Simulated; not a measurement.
Runs of the program on Si. Symmetry: I4/mmm, No. 139, tetragonal system. The conventional cell has a = 3.254 Å, b = 3.254 Å, c = 2.641 Å, α = 90.00°, β = 90.00°, γ = 90.00°. Around Si (site symmetry 4/mmm) lie 10 Si at 2.64 to 2.65 Å. This isn't the form of Si at room conditions, which is diamond.

```csv
task,level,cell,k mesh,screening (1/Å),share of exact exchange,mesh quality,gap on the mesh (eV),relaxed volume (Å³/atom)
relaxation of cell and atoms,BLYP,relaxed,13 × 13 × 13,-,-,not flagged,none,16.57
relaxation of cell and atoms,HSEsol,relaxed,7 × 7 × 7,-,-,coarse,none,14.04
relaxation of cell and atoms,B3LYP,relaxed,7 × 7 × 7,-,-,coarse,none,(a)
single point,PBE0,as given,8 × 8 × 8,-,-,coarse,none,-
single point,HSE06 form with a typed share of exact exchange,as given,7 × 7 × 7,0.4,0.25,coarse,none,-
```

Alike in all rows: potentials or basis built-in PAW; no spin polarisation; cutoff (eV) 420; smearing fermi-dirac 0.05 eV.

Estimate the missing entries.

(a) 15.45.

Caveats: some runs use coarse meshes; the PAW data sets come from PBE, with cores solved anew for the run's functional, which leaves a small shift of forces and pressure; the plane-wave basis is chosen anew once the cell has moved, so the energies of steps on either side of that aren't comparable (some runs); the potentials were made for another functional, which shifts forces and pressure (some runs); the volume moved by over 15 % (some runs).

A k mesh can miss the band edges.

A gap of «none» marks a metal or a gap under the smearing width.

Not every run made on this cell is shown here.

Time and hardware: 5 timed runs behind this needed 4.7 to 62 s of wall time each (median 43 s), on 2 threads of AMD EPYC 7R13 (Zen 3) or Arm Neoverse V2, plus one NVIDIA H100 GPU for 3 of the runs. For example: BLYP cell relaxation, 6.9 s on 2 threads; HSEsol cell relaxation, 62 s on one NVIDIA H100 GPU, with 2 threads. This isn't a like-for-like benchmark. The hosts were shared, so the times are rough. The program was a development build.
